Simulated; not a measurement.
# MgO2: frozen normal mode

Theory: DFT PBEsol, scalar-relativistic, plane waves, PAW. The runs took a 420 eV cutoff, a Γ-centred 12×12×12 mesh and Gaussian smearing (0.05 eV). No spin polarisation. Energies are free energies at this smearing, counted from the undisturbed cell; pressure is positive in compression.

Reference structure (as given, not relaxed at this level; it stands at -4.8 GPa, and it needn't be the usual structure):

```
Mg O
1.0
     1.60476    0.92651    3.49398
    -1.60476    0.92651    3.49398
     0.00000   -1.85302    3.49398
Mg O
1 2
Direct
  0.00000 0.00000 0.00000
  0.42879 0.42879 0.42879
  0.57121 0.57121 0.57121
```

A zone-centre mode of this cell is frozen in: each atom moves by x times its row below, so x is the largest displacement.
```
atom ux uy uz
 Mg1  0.000   0.000  0.000
  O2  0.000   1.000  0.000
  O3  0.000  -1.000  0.000
```

```csv
x (Å),ΔE (meV/cell),force along the mode (eV/Å),pressure (GPa),gap on the mesh (eV)
-0.3000,885.5,7.26,-2.9,1.04
-0.2250,438.9,4.70,-4.6,1.38
-0.1500,?,?,-5.1,1.72
-0.0750,36.2,1.04,-5.0,2.01
0.0000,0.0,0.00,-4.8,2.23
0.0750,29.9,-0.79,-5.0,2.07
0.1500,?,?,-5.6,1.93
0.2250,286.7,-2.79,-6.0,1.78
0.2625,402.8,-3.41,-6.1,1.54
0.3000,?,-4.00,-6.0,?
```

Question: Give the withheld values.

Answer: ΔE (meV/cell) at x (Å) = -0.1500: 168.6; force along the mode (eV/Å) at x (Å) = -0.1500: 2.59; ΔE (meV/cell) at x (Å) = 0.1500: 120.7; force along the mode (eV/Å) at x (Å) = 0.1500: -1.67; ΔE (meV/cell) at x (Å) = 0.3000: 541.9; gap on the mesh (eV) at x (Å) = 0.3000: 1.20.

Cost: 10 of the runs behind this (PBEsol single point; inputs of 3 atoms) took 3.6 to 5.8 s of wall time each (median 4.6 s), on 1 to 2 threads of Intel Xeon Platinum 8259CL (Skylake/Cascade Lake) or Intel Xeon at 2.7 GHz. Launch command of the longest: `dft run input.yaml --threads 2 --pin off --max-ram 5120MiB --backend cpu --events-out ev --progress --plain --runs-dir out`. The hosts were shared, so the times are rough. The program was a development build.
